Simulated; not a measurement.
## Two inputs for BeF2

Cell: a computed structure from the Materials Project (it need not be an observed phase).

```cif
data_BeF2
_symmetry_space_group_name_H-M 'R-3m:H'
_symmetry_Int_Tables_number 166
_cell_length_a 13.0658
_cell_length_b 13.0658
_cell_length_c 14.3537
_cell_angle_alpha 90.000
_cell_angle_beta 90.000
_cell_angle_gamma 120.000
loop_
_atom_site_label
_atom_site_type_symbol
_atom_site_symmetry_multiplicity
_atom_site_Wyckoff_symbol
_atom_site_fract_x
_atom_site_fract_y
_atom_site_fract_z
Be Be 36 i 0.5632 0.6668 0.5634
F13 F 18 h 0.8998 0.7997 0.1182
F14 F 18 h 0.2138 0.4275 0.5392
F15 F 18 g 0.3531 0.3531 0.5000
F16 F 18 f 0.4019 0.0686 0.3333
```

One atom of each set is listed; the run and its k-mesh use a cell of 36 atoms with edges of 8.93, 8.93, 8.93 Å.

Reference run. Computed with an electronic-structure code: DFT, PBE, plane waves and PAW, scalar-relativistic, 420 eV cutoff, Γ-centred 3×3×3 k-points, Fermi–Dirac smearing 0.02 eV.

Q: The input is changed as follows: `basis.ecutwfc`: not typed → 550 eV. What happens to V_zz (10²¹ V/m²) and η?

A: 

```
site  V_zz reference  η reference  V_zz changed  η changed
  Be          -0.062         0.90        -0.062       0.89
 F13           10.78         0.08         10.83       0.08
 F14           11.11         0.11         11.16       0.11
 F15           10.86         0.14         10.91       0.14
 F16           10.52         0.16         10.57       0.16
```

The largest change of V_zz is on F14, from 11.11 to 11.16. In per cent, |V_zz| changes by 0 to +1 on F (all sites that start above 0.5). SCF iterations: 7 and 7.

Run times: of two timed runs behind this (inputs of 36 atoms), the shorter took 88 s of wall time and the longer 1.9 min, on one thread of Arm Neoverse V1. Launch command: `dft run input.yaml --threads 1 --pin off --max-ram 2560MiB --backend cpu --events-out ev --progress --plain --runs-dir out`. The hosts were shared, so the times are rough. The program was a development build.
